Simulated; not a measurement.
**Piezoelectric tensor of AlAs at 11 GPa (stress–strain coefficients)**

These are results of DFT PBE, scalar-relativistic, plane waves, PAW, not measurements. Settings: 420 eV plane-wave cutoff, Γ-centred 12×12×4 mesh, fixed occupations. No spin polarisation.

The cell, relaxed at 11 GPa:
```
Al As
1.0
     3.87361    0.00000    0.00000
    -1.93681    3.35465    0.00000
     0.00000    0.00000    6.37980
Al As
2 2
Direct
  0.33333 0.66667 0.00112
  0.66667 0.33333 0.50112
  0.33333 0.66667 0.37488
  0.66667 0.33333 0.87488
```

Other phases may be more stable at this pressure.

Question: Give the relaxed-ion proper piezoelectric stress tensor e_iJ (C/m², Voigt columns xx yy zz yz xz xy).

Answer:
```
x    0.000  0.000  0.000  0.000 -0.134  0.000
y    0.000  0.000  0.000 -0.134  0.000  0.000
z   -0.168 -0.168  0.296  0.000  0.000  0.000
```
Signs follow the orientation of the cell as given.

Question: With the elastic constants (GPa, Voigt order)
```
164.2  92.1  72.9   0.0   0.0   0.0
 92.1 164.2  72.9   0.0   0.0   0.0
 72.9  72.9 192.2   0.0   0.0   0.0
  0.0   0.0   0.0  28.2   0.0   0.0
  0.0   0.0   0.0   0.0  28.2   0.0
  0.0   0.0   0.0   0.0   0.0  36.0
```
find the strain coefficients d = e·C⁻¹ (pC/N).

Answer:
```
x    0.00  0.00  0.00  0.00 -4.76  0.00
y    0.00  0.00  0.00 -4.76  0.00  0.00
z   -1.40 -1.40  2.60  0.00  0.00  0.00
```

This wurtzite form isn't the usual stable structure of the compound at low pressure.

Cost: 1 run of about 12 core-minutes, on Arm Neoverse V1 (shared hosts).